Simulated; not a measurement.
# InHg: stiffness from a series of strains

```xyz
2
Lattice="1.7860 1.0311 4.3893 -1.7860 1.0311 4.3893 0.0000 -2.0623 4.3893" Properties=species:S:1:pos:R:3 pbc="T T T"
In    0.0000    0.0000    6.5840
Hg    0.0000    0.0000    0.0000
```

Atoms are numbered in the order listed.

The cell is COD entry 2106113, as deposited and not checked against the literature; nothing was relaxed.

Spin–orbit coupling is left out, though it moves levels of the heavy atoms by tenths of an eV or more.

These are results of an electronic-structure code, DFT, PBEsol, all-electron LAPW, scalar-relativistic, not measurements.

Numerical set-up: a Γ-centred 11×11×11 k mesh, Fermi–Dirac smearing of 0.05 eV, basis error target 1 meV/atom, no spin polarisation.

The strain is applied along the Cartesian axes of the cell as listed (the other components stay zero). Fractional coordinates are held (clamped ions).

σ is the change of stress from the unstrained cell, whose pressure is 0.53 GPa (positive in compression); in σ tension is positive, so slopes are stress–strain coefficients at that pressure. In a metal the k mesh adds noise.

Only quantities that a quadratic follows smoothly over the whole series are listed; rougher ones are left out.

```tsv
εzz	σzz (GPa)	σxx (GPa)
-0.0200	-1.83	-0.76
-0.0100	-0.88	-0.36
0.0000	0.00	0.00
0.0200	1.60	0.64
```

(1) Fit the series and read off the stiffness at zero strain.

(2) One run, at εzz = 0.0100, is withheld. Predict its row.

Answers

(1) Least-squares fits y = p0 + p1 x + p2 x² to the rows give σzz (GPa): p1 = 85.7, p2 = -290; σxx (GPa): p1 = 35, p2 = -150. So C33 = 86 GPa and C13 = 35 GPa, for these axes.

(2) The fits give 0.83, 0.34; the run gave 0.82, 0.33.

Time and hardware: 5 timed runs behind this (inputs of 2 atoms) took 49 to 62 s of wall time each (median 51 s), on one thread of Arm Neoverse V2. Launch command: `dft run input.yaml --threads 1 --pin off --max-ram 3072MiB --backend cpu --events-out ev --progress --plain --runs-dir out`. The hosts were shared, and the program was a development build.
